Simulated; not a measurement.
## AlH3O3: field gradients at two levels of theory

Cell: a computed structure from the Materials Project (it need not be an observed phase), atoms as given.

Space group P-1 (No. 2); a = 5.0629, b = 5.1467, c = 5.5966 Å, α = 64.62°, β = 64.61°, γ = 61.44°.

```
site  Wyckoff  site symmetry       x       y       z
  Al       2i              1  0.3252  0.3331  0.0067
  H3       2i              1  0.4975  0.8462  0.4053
  H5       2i              1  0.1527  0.6253  0.3668
  H7       2i              1  0.8930  0.1361  0.2286
  O9       2i              1  0.5659  0.9362  0.2075
 O11       2i              1  0.3123  0.5543  0.2093
 O13       2i              1  0.9198  0.3138  0.2232
```

One atom of each set is listed.

First run. All values are calculated (DFT, PBE, plane waves and PAW, scalar-relativistic, 420 eV cutoff, Γ-centred 5×5×4 k-points, Fermi–Dirac smearing 0.02 eV), not measured.

| site | V_zz (10²¹ V/m²) | η |
| --- | --- | --- |
| Al | -0.22 | 0.76 |
| H3 | 4.15 | 0.05 |
| H5 | 4.10 | 0.06 |
| H7 | 4.10 | 0.03 |
| O9 | 12.11 | 0.49 |
| O11 | 13.26 | 0.55 |
| O13 | 11.77 | 0.33 |

Second run. The same atoms and settings, except that the functional is r2SCAN and the cutoff is 500 eV.

**Question.** What does the second run give?

**Answer.** 

```csv
site,V_zz,η,change of V_zz
Al,-0.21,0.70,+0.01
H3,4.07,0.05,-0.08
H5,4.02,0.06,-0.08
H7,4.02,0.03,-0.08
O9,12.54,0.47,+0.43
O11,13.63,0.53,+0.37
O13,12.26,0.32,+0.49
```

The largest change of V_zz is on O13, from 11.77 to 12.26. In per cent, |V_zz| changes by -2 on H, +3 to +4 on O (all sites that start above 0.5).

For the first run: The largest force is 0.7 eV/Å, so the atoms aren't at the calculated equilibrium and relaxing them would move these values.
For the second run: At this cell the r2SCAN pressure is -5 GPa (principal stresses up to 9 GPa in size), so with r2SCAN the cell would shrink if it were relaxed. The entry's cell may itself be off. The largest force is 0.7 eV/Å, so the atoms aren't at the calculated equilibrium and relaxing them would move these values. With these PAW files V_zz is typically within 2 to 3 % of all-electron values, but misses above 10 % occur on Al.

Of two timed runs behind this (inputs of 14 atoms), the shorter took 23 s of wall time and the longer 42 s, on one thread of Arm Neoverse V1. Launch command: `dft run input.yaml --threads 1 --pin off --max-ram 2560MiB --backend cpu --events-out ev --progress --plain --runs-dir out`. The hosts were shared, so the times are rough. The program was a development build.
